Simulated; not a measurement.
Clean, relaxed (001) surface of Si$_{2}$W, space group I4/mmm (No. 139) (top face towards +c; atoms held fixed, by place in the list: 1, 2, 3):

```xyz
6
Lattice="3.2025 0.0000 0.0000 0.0000 3.2025 0.0000 0.0000 0.0000 23.4949" Properties=species:S:1:pos:R:3 pbc="T T T"
Si    0.0000    0.0000    8.5000
W     1.6012    1.6012    9.7935
Si    0.0000    0.0000   11.0870
Si    1.6012    1.6012   12.3506
W     0.0000    0.0000   13.6362
Si    1.6012    1.6012   14.8932
```

Method: DFT PBEsol, scalar-relativistic, plane waves, PAW. Settings: cutoff 420 eV, Γ-centred mesh 9×9×1 on the computed 6-atom cell, Gaussian smearing of 0.10 eV; no spin polarisation. A dipole correction removes the field between periodic images along c.

The adsorption energy is E(slab + adsorbate) − E(slab) − E(free adsorbate, spin-polarised where open-shell). With the adsorbate the cell is lengthened along c to keep the vacuum.

Problem. Ge (atom) is put at the hollow (over W) at (0.00, 0.00) site, one adsorbate per 10.3 Å². What structure does it relax to?

Solution. E_ads = -4.64 eV. Contacts: Ge–Si 2.73 Å, Ge–W 2.84 Å.

```yaml
crystal:
  lattice:
    - [3.20250, 0.00000, 0.00000]
    - [0.00000, 3.20250, 0.00000]
    - [0.00000, 0.00000, 25.49489]
  atoms:
    - { symbol: Si, position: [0.00000, 0.00000, 0.33340] }
    - { symbol: W, position: [0.50000, 0.50000, 0.38414] }
    - { symbol: Si, position: [0.00000, 0.00000, 0.43487] }
    - { symbol: Si, position: [0.50000, 0.50000, 0.48545] }
    - { symbol: W, position: [0.00000, 0.00000, 0.53661] }
    - { symbol: Si, position: [0.50000, 0.50000, 0.58783] }
    - { symbol: Ge, position: [0.00000, 0.00000, 0.64793] }
```

Each end is the local minimum or symmetric point that its start leads to. The slab is only 6.5 Å thick, so the energies aren't converged with thickness.

The adsorbed runs have no spin polarisation, so weakly bound open-shell ends lie too high.

Wall-clock times, where recorded: PBEsol relaxation (4 runs, 6 to 7 atoms), 24 s to 3.4 min each; PBEsol cell relaxation (3 atoms), 1.7 min; PBEsol single point, 4.1 min. They ran on one thread of various AMD EPYC and Intel Xeon processors (where recorded). This isn't a like-for-like benchmark. Some hosts were shared with other jobs. The program was a development build.
